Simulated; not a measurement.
The system is ScS.

```
Sc S
1.0
     0.00000    2.58300    2.58300
     2.58300    0.00000    2.58300
     2.58300    2.58300    0.00000
Sc S
1 1
Direct
  0.50000 0.50000 0.50000
  0.00000 0.00000 0.00000
```

Base run:

```yaml
Program: an electronic-structure code
Functional: PBEsol
Potentials_or_basis: built-in PAW
Cutoff: "420 eV (not typed: the program's choice for these potentials)"
k_mesh: 9 × 9 × 9
Occupations: fermi-dirac, width 0.05 eV
Spin: no spin polarisation
```

Its results: band gap on the k mesh none (metal or under the smearing width); pressure -1.2 GPa.

Q: The run is repeated on the same cell with these changes: functional from PBEsol to revPBE. What comes out?

A: Band gap on the k mesh none (metal or under the smearing width); pressure 5.3 GPa.

revPBE binds less tightly than PBEsol, so the same cell stands under more pressure.

Caveats: the PAW data sets come from PBE, with cores solved anew for the run's functional, which leaves a small shift of forces and pressure.

Wall times with 2 atoms in the input: revPBE band structure, 1.2 s; PBEsol band structure, 1.2 s. They ran on 2 threads of Arm Neoverse V2. The times give a sense of scale, and aren't a controlled comparison. The hosts were shared with other jobs. The program was a development build.
